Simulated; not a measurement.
# A series in volume per atom on MgSe

Results calculated with an electronic-structure code, not measured. Periodic Kohn-Sham DFT of a crystal at fixed atoms; pressure and stress are positive in compression; the energy is the free energy less that of spherical unpolarised free atoms; site moments are those in the method's own spheres, positive along +z.

Cell of the first row (space group P6_3mc, No. 186):
```
cell vectors (Å)
   4.1353     0.0000     0.0000
  -2.0676     3.5813     0.0000
   0.0000     0.0000     6.6776
atoms (fractions of the cell vectors)
Mg  0.66667  0.33333  0.49831
Mg  0.33333  0.66667  0.99831
Se  0.66667  0.33333  0.87669
Se  0.33333  0.66667  0.37669
```

Settings of every row: method frozen-core PAW; functional PBE; relativity scalar; k mesh 7x7x4; filling fermi-dirac; smearing width 0.01 eV; wave cutoff 420 eV; paw set soft_2.

Atom start moment: 0 on all atoms.

Limits: the cell comes from a prototype or a list of computed structures and needn't be the stable phase.

```
row  volume per atom (Å³)  pressure (GPa)
  1                24.723           4.589
  2                25.249           3.316
  3                25.775           2.166
  4                26.038           1.632
  5                26.301           1.124
  6                26.564           0.642
  7                26.827               ?
  8                27.353          -0.671
  9                27.879          -1.443
```

Question: what pressure should row 7 give?

Worked fit of pressure. Take u = (V_r/V)^(2/3) − 1 with V_r = 26.169 Å³ an atom, which is twice the finite (Eulerian) strain; such expansions in the strain, on which the Birch-Murnaghan equation of state is built, carry the rest volume and the bulk modulus. The shown rows have u = 0.03862, 0.02415, 0.01016, 0.00335, -0.00335, -0.00994, -0.02907, -0.04132. Least squares give pressure = 1.3762 + 75.747 × u + 187.44 × u² + 134 × u³ GPa; a parabola predicts inner rows, each left out in turn, worse (root mean square 0.0021 against 0.00081 GPa). The rows lie off it by 0.000, -0.001, 0.001, 0.000, -0.001, 0.000, 0.000, 0.000. The pressure vanishes at u = -0.0191, or V = 26.94 Å³ an atom, and there the bulk modulus at fixed shape and fractions is B = −V dP/dV = (2/3)(1 + u) dP/du = 45 GPa. Letting shape and atoms relax would as a rule lower it, by much in layered, chain or molecular crystals. The withheld row has u = -0.01642, so the fit gives 1.3762 + 75.747 × (-0.01642) + 187.44 × (-0.01642)² + 134 × (-0.01642)³ = 0.182 GPa.

The calculation gave 0.182 GPa. The fit meets it to the printed digit.

Cost: 9 timed runs behind this (inputs of 4 atoms) took 5.6 to 54 s of wall time each (median 6.7 s), on one thread of various Arm Neoverse and Intel Xeon processors. Launch command of the longest: `dft run input.yaml --threads 1 --pin off --max-ram 4096MiB --backend cpu --events-out ev --progress --plain --runs-dir out`. The hosts were shared, and the program was a development build.
